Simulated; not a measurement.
**GdPt₂Si₂**

Level of theory: DFT, PBE+U (U_eff = 6 eV on Gd 4f), scalar-relativistic, collinear spin; plane waves to 420 eV with PAW datasets, 6×6×2 k-mesh, Gaussian smearing of 0.05 eV. The datasets are the program's generated set soft_2.

```cif
data_structure
_symmetry_space_group_name_H-M 'P 1'
_symmetry_Int_Tables_number 1
_cell_length_a 4.2470
_cell_length_b 4.2470
_cell_length_c 9.7892
_cell_angle_alpha 90.000
_cell_angle_beta 90.000
_cell_angle_gamma 90.000
_cell_volume 176.57
loop_
_atom_site_label
_atom_site_type_symbol
_atom_site_fract_x
_atom_site_fract_y
_atom_site_fract_z
_atom_site_occupancy
Gd1 Gd 0.00000 0.50000 0.74604 1
Gd2 Gd 0.50000 0.00000 0.25396 1
Si1 Si 0.00000 0.00000 0.50000 1
Si2 Si 0.50000 0.50000 0.50000 1
Si3 Si 0.00000 0.50000 0.13139 1
Si4 Si 0.50000 0.00000 0.86861 1
Pt1 Pt 0.00000 0.00000 0.00000 1
Pt2 Pt 0.50000 0.50000 0.00000 1
Pt3 Pt 0.00000 0.50000 0.37772 1
Pt4 Pt 0.50000 0.00000 0.62228 1
```

The chain of runs began from a cell as deposited in COD, expanded in volume.

The geometry is fixed. Moments are started on Gd in several ways. Signs follow the order of those atoms.

The starts:
- ferromagnetic
- no spin polarisation
- antiferromagnetic in the cell, signs +-

Question: Which start ends lowest?

Answer: Lowest: ferromagnetic, though «antiferromagnetic in the cell, signs +-» lies within 1.0 meV/atom, too near to part.

```
                                  start  largest typed moment (μB)  ΔE (meV/atom)  gap on the mesh (eV)  P (GPa)  final spin moments (μB)
                          ferromagnetic                      7.83*            0.0                 metal      0.0                  Gd 7.12
                   no spin polarisation                       0.00         2040.1                 metal      2.4                     none
antiferromagnetic in the cell, signs +-                      7.00*            1.0                 metal      0.0           Gd 7.10, -7.10
```

A star marks runs that didn't start from the typed moments alone: they went on from the state of an earlier run.

One antiparallel order alone stands against the parallel one, so the ranking is far from complete.

The atoms aren't at rest in: no spin polarisation (forces up to 0.15 eV/Å), so relaxing would lower that row.

The row without spin polarisation prices the pairing of the open shell's electrons, in one of several fillings that the shell can take under U, not a magnetic ordering energy.

Only orders that fit these small cells were tried, so the real crystal's order may be another.

Scalar-relativistic only: spin–orbit splittings of the heavy atoms' levels are missing. Site moments are of spin, integrated over atomic spheres.

Gadolinium carries a robust local moment that hardly depends on how its neighbours are aligned: 7.12 μB in the parallel state and 7.10 μB in the antiparallel one. This is the half-filled 4f shell of trivalent Gd, held in its high-spin state by intra-atomic exchange. The slight excess over the pure 4f value probably comes from Gd 5d states polarised by the 4f spin.

Reversing alternate Gd layers costs only 1.0 meV/atom, because the compact 4f orbitals barely overlap with those of neighbouring sites. Their coupling must pass through the conduction electrons, an indirect exchange that is weak and oscillates in sign with distance. Both spin-polarised states are metallic, as this mechanism requires. The near-degeneracy therefore doesn't contradict the antiferromagnetism reported for this compound at low temperature.

Both orders keep the spins parallel within each Gd layer, so their energy difference probes only the coupling between layers and leaves the in-plane exchange undetermined.

Run times: 5 of the runs behind this (inputs of 10 atoms) took 12 to 68 s of wall time each (median 23 s), on 4 threads of AMD EPYC 7R43 (Zen 3). Among them: PBE+U single point (3 runs), 12 to 23 s each; PBE+U fixed-volume relaxation, 30 s. Launch command: `dft run input.yaml --threads 4 --pin off --max-ram 8192MiB --backend cpu --events-out ev --progress --plain --runs-dir out`. This isn't a like-for-like benchmark. The hosts were shared with other jobs. The program was a development build.
